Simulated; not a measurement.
# Ba2H6Pt — ¹³⁷Ba NMR of the central transition

Cell: a Materials Project structure (computed, not necessarily an observed phase), taken as it stands.

Space group Cmce (No. 64); a = 14.5929, b = 6.0235, c = 6.0225 Å.

```csv
site,Wyckoff,site symmetry,x,y,z
Ba,8d,2..,0.6415,0.0000,0.0000
H5,8e,.2.,0.7500,0.7505,0.2500
H9,8d,2..,0.8865,0.0000,0.0000
H13,8f,m..,0.0000,0.8035,0.1944
Pt,4a,2/m..,0.0000,0.0000,0.0000
```

One atom of each set is listed; the run and its k-mesh use a cell of 18 atoms with edges of 7.89, 7.89, 6.02 Å.

Level of theory: DFT, r2SCAN, plane waves and PAW, scalar-relativistic, 500 eV cutoff, Γ-centred 6×6×5 k-points, Fermi–Dirac smearing 0.05 eV.

¹³⁷Ba has I = 3/2 and Q = 236.0 mb (Pyykkö 2018); at 21.1 T its Larmor frequency is ν₀ = 100.5 MHz (from the bare nuclear moment; shielding lowers the observed one by a per cent or two). Only the quadrupole interaction is simulated: positions count from each site's isotropic chemical shift, and shift anisotropy, dipolar and J coupling are left out.

**Question.** Simulate the second-order pattern (static powder, Gaussian broadening 4 kHz) of site Ba (12 H at 2.65–3.04 Å).

**Answer.** The calculation gives C_Q = 8.25 MHz and η = 0.08, so ν_Q = 4.12 MHz and the centre of gravity lies at -169 ppm (-17.0 kHz).

offset (kHz), height and a bar:
```
    -67.1          0 
    -64.3          2 #
    -61.6         24 #######
    -58.9         61 ##################
    -56.1         80 ########################
    -53.4        100 ##############################
    -50.6         99 ##############################
    -47.9         77 #######################
    -45.2         64 ###################
    -42.4         57 #################
    -39.7         52 ################
    -37.0         49 ###############
    -34.2         46 ##############
    -31.5         44 #############
    -28.8         43 #############
    -26.0         42 ############
    -23.3         40 ############
    -20.6         40 ############
    -17.8         39 ############
    -15.1         39 ############
    -12.4         38 ###########
     -9.6         38 ###########
     -6.9         38 ###########
     -4.2         38 ###########
     -1.4         36 ###########
      1.3         32 #########
      4.1         30 #########
      6.8         31 #########
      9.5         33 ##########
     12.3         34 ##########
     15.0         37 ###########
     17.7         40 ############
     20.5         44 #############
     23.2         50 ###############
     25.9         64 ###################
     28.7         89 ###########################
     31.4         83 #########################
     34.1         29 #########
     36.9          2 #
     39.6          0
```

Without spin–orbit coupling (the program notes it for Ba) the gradients can shift by some per cent, and by up to a factor of two, as the program warns.

The run took 2.2 min of wall time (2.2 min of CPU time) and 1.5 GiB at its peak, on 1 thread of Arm Neoverse V1 (aarch64; 8 cores open to the job, memory cap 2.5 GiB, no GPU), a shared host with a load of 0.3 a core.
